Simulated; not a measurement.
**ZnS with Fe replacing Zn, one structure, two calculations**

Cell: a supercell of ZnS (space group P6_3mc) built from an entry of the Crystallography Open Database (COD), with the ions relaxed around the defect (PBE).

```
CELL_PARAMETERS angstrom
7.62400 0.00000 0.00000
-3.81200 6.60258 0.00000
0.00000 0.00000 18.68999
ATOMIC_POSITIONS crystal
Zn 0.00023 0.00011 0.99855
Zn 0.00000 0.50000 0.99980
Zn 0.49989 0.00011 0.99855
Zn 0.49989 0.49977 0.99855
Zn 0.99580 0.99790 0.50123
Zn 0.00000 0.50000 0.50200
Zn 0.50210 0.99790 0.50123
Zn 0.50210 0.50420 0.50123
Zn 0.16780 0.33220 0.16437
Zn 0.16780 0.83559 0.16437
Zn 0.66441 0.33220 0.16437
Zn 0.66667 0.83333 0.16457
Zn 0.33333 0.16667 0.66828
Zn 0.33320 0.66660 0.66756
Zn 0.83340 0.16680 0.66756
Zn 0.83340 0.66660 0.66756
Fe 0.33333 0.16667 0.33357
Zn 0.33820 0.66910 0.33450
Zn 0.83090 0.16180 0.33450
Zn 0.83090 0.66910 0.33450
Zn 0.16632 0.33368 0.83323
Zn 0.16632 0.83265 0.83323
Zn 0.66735 0.33368 0.83323
Zn 0.66667 0.83333 0.83329
S 0.99982 0.99991 0.12499
S 0.00000 0.50000 0.12717
S 0.50009 0.99991 0.12499
S 0.50009 0.50018 0.12499
S 0.00092 0.00046 0.62494
S 0.00000 0.50000 0.62571
S 0.49954 0.00046 0.62494
S 0.49954 0.49908 0.62494
S 0.16964 0.33036 0.29230
S 0.16964 0.83928 0.29230
S 0.66072 0.33036 0.29230
S 0.66667 0.83333 0.29005
S 0.33333 0.16667 0.79240
S 0.33361 0.66681 0.79181
S 0.83319 0.16639 0.79181
S 0.83319 0.66681 0.79181
S 0.33333 0.16667 0.45495
S 0.33182 0.66591 0.45793
S 0.83409 0.16818 0.45793
S 0.83409 0.66591 0.45793
S 0.16627 0.33373 0.95852
S 0.16627 0.83253 0.95852
S 0.66747 0.33373 0.95852
S 0.66667 0.83333 0.95837
```

Sites (sets of like atoms) are named by element and the number of their first atom in this list.

First run. Computed with an electronic-structure code: DFT, PBE, plane waves and PAW, scalar-relativistic, collinear spin, 420 eV cutoff, Γ-centred 3×3×1 k-points, Fermi–Dirac smearing 0.01 eV, cell charge +1. Start moments as typed (μB): 5 on each Fe, none on the rest. The program fits them to the shells of the files, so those used differ somewhat.

```json
{"site": "Zn5", "atom": "5", "V_zz (10²¹ V/m²)": "2.54", "η": "0.52", "m (μB)": "0.01"}
{"site": "Zn9", "atom": "9", "V_zz (10²¹ V/m²)": "2.99", "η": "0.20", "m (μB)": "0.01"}
{"site": "Fe", "atom": "17", "V_zz (10²¹ V/m²)": "-1.34", "η": "0.00", "m (μB)": "3.43"}
{"site": "Zn18", "atom": "18", "V_zz (10²¹ V/m²)": "-2.39", "η": "0.46", "m (μB)": "0.02"}
{"site": "S25", "atom": "25", "V_zz (10²¹ V/m²)": "-0.58", "η": "0.12", "m (μB)": "0.01"}
{"site": "S29", "atom": "29", "V_zz (10²¹ V/m²)": "1.65", "η": "0.14", "m (μB)": "0.01"}
{"site": "S33", "atom": "33", "V_zz (10²¹ V/m²)": "-0.52", "η": "0.89", "m (μB)": "0.13"}
{"site": "S36", "atom": "36", "V_zz (10²¹ V/m²)": "-1.01", "η": "0.00", "m (μB)": "0.01"}
{"site": "S37", "atom": "37", "V_zz (10²¹ V/m²)": "0.55", "η": "0.00", "m (μB)": "0.00"}
{"site": "S38", "atom": "38", "V_zz (10²¹ V/m²)": "0.52", "η": "0.07", "m (μB)": "0.00"}
{"site": "S41", "atom": "41", "V_zz (10²¹ V/m²)": "0.016", "η": "0.00", "m (μB)": "0.13"}
{"site": "S42", "atom": "42", "V_zz (10²¹ V/m²)": "-0.67", "η": "0.97", "m (μB)": "0.01"}
{"site": "S45", "atom": "45", "V_zz (10²¹ V/m²)": "0.22", "η": "0.58", "m (μB)": "0.00"}
{"site": "S48", "atom": "48", "V_zz (10²¹ V/m²)": "-0.038", "η": "0.00", "m (μB)": "0.00"}
```

Second run. The same atoms and settings, except that a Hubbard term is added (U = 4.0 eV on Fe d).

Q: What does the second run give?

A: 

```
site  atom    V_zz     η  change of V_zz  m (μB)
 Zn5     5    2.51  0.50           -0.03    0.01
 Zn9     9    3.00  0.20           +0.01    0.01
  Fe    17   -3.33  0.00           -1.99    3.64
Zn18    18   -2.34  0.44           +0.05    0.01
 S25    25   -0.56  0.27           +0.02    0.00
 S29    29    1.79  0.09           +0.14    0.01
 S33    33   -0.58  0.71           -0.06    0.11
 S36    36   -0.93  0.00           +0.08    0.01
 S37    37    0.59  0.00           +0.04    0.00
 S38    38    0.56  0.03           +0.04    0.00
 S41    41    2.19  0.00           +2.17    0.12
 S42    42    0.76  0.59               –    0.01
 S45    45    0.22  0.37            0.00    0.00
 S48    48  -0.080  0.00           -0.04    0.00
```

The largest change of V_zz along a kept axis is on S41, from 0.016 to 2.19. In per cent, |V_zz| changes by -2 to 0 on Zn (all sites that start above 2). Where |V_zz| stays above 0.1 and the axes keep their order, η moves most on S45, from 0.58 to 0.37. On S33 V_xx and V_yy change places (or their axes turn by over 50°), so the two values of η hide a larger change. On S42 the largest principal value lies along another axis in the second run, so the two V_zz can't be compared directly. The table leaves out 10 of the 24 sites, with |V_zz| up to 1.56; their tensors move by 0.05 at most along any direction. The statements above cover all sites. Isomer shifts (Fe against α-Fe, from the density at the nucleus and a line fitted to measured compounds for each functional; the lines scatter by about 0.1 mm/s, so smaller changes between functionals mean little): Fe 0.24 → 0.09 mm/s. The first run finds no gap above 0.1 eV, the second does.

The defect repeats with the cell of 48 atoms, so it feels its images: sites between two images don't show the values beside a lone defect, and zeros or small values of η there can come from the images' arrangement. S and Zn carry a gradient in the pure host already, so the values there aren't the defect's effect alone. A uniform background compensates the cell's charge. With these PAW files V_zz is typically within 2 to 3 % of all-electron values, but misses above 10 % occur on Fe.
For the first run: The relaxation keeps the site symmetry 3m of the start, so the impurity can move only along its axis; a distortion that would localise the partly filled state isn't explored. The defect cell has no gap above 0.1 eV on its mesh, so the values can hang on the smearing and the k-mesh.
For the second run: The relaxation keeps the site symmetry 3m of the start, so the impurity can move only along its axis; a start off the site could end lower. With a gap of 0.5 eV on this mesh, small gradients can still move by 0.1 × 10²¹ V/m² or more as the k-mesh gets denser.

Of two timed runs behind this (inputs of 48 atoms), the shorter took 6.6 min of wall time and the longer 16 min, on 4 threads of Arm Neoverse V1. Launch command: `dft run input.yaml --threads 4 --pin off --max-ram 10240MiB --backend cpu --events-out ev --progress --plain --runs-dir out`. The machines were shared with other jobs. The program was a development build.
